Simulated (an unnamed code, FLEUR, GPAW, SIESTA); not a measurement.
## ZrPbO3: programs and potentials compared

```xyz
5
Lattice="4.2089 0.0000 0.0000 0.0000 4.2089 0.0000 0.0000 0.0000 4.2089" Properties=species:S:1:pos:R:3 pbc="T T T"
Pb    2.1045    2.1045    2.1045
Zr    0.0000    0.0000    0.0000
O     0.0000    2.1045    0.0000
O     0.0000    0.0000    2.1045
O     2.1045    0.0000    0.0000
```

The cell is a database's computed one, not the measured one.

Alike in all runs: task band structure; functional LDA; k mesh 6 × 6 × 6; occupations fermi-dirac, width 0.05 eV; no spin polarisation; no spin-orbit coupling. LDA stands for any of its common fits. Pressure is positive in compression and, in plane waves, holds the error of the finite cutoff. Gaps are the smaller of the mesh's and the band path's.

```tsv
program and potentials	plane-wave cutoff (eV)	notes	band gap (eV)	pressure (GPa)
SIESTA, files PseudoDojo sr-lda-0.4.1-standard, DZP (energy shift 0.003 Ry; two zetas on semicore shells)	-	atomic basis	2.15	-8.62
unnamed code, all-electron LAPW, scalar-relativistic	-	-	2.17	-11.17
FLEUR, all-electron, FLAPW	-	-	2.17	-
GPAW, the program's PAW data sets (release 1.2.1) made for this functional	800	-	2.15	-12.59
```

The band gap spans 2.15 (SIESTA, files PseudoDojo sr-lda-0.4.1-standard, DZP (energy shift 0.003 Ry; two zetas on semicore shells)) to 2.17 eV (FLEUR, all-electron, FLAPW), with all-electron results at 2.17. The pressure spans -12.59 (GPAW, the program's PAW data sets (release 1.2.1) made for this functional) to -8.62 GPa (SIESTA, files PseudoDojo sr-lda-0.4.1-standard, DZP (energy shift 0.003 Ry; two zetas on semicore shells)), with all-electron results at -11.17. The cell lies far from this level's equilibrium. Spin-orbit coupling, left out here, moves the band edges of heavy atoms. Rows in atomic bases carry the error of their basis and grid, which can be large.

The functional is the same throughout but for its coding, so the spread measures potentials, basis and numerics; runs on potential files found faulty are left out.

Wall times with 5 atoms in the input: LDA band structure in the unnamed code, 8.5 s on 4 threads. Time covers all that its run computed. The hosts were shared, and the unnamed code was a development build.
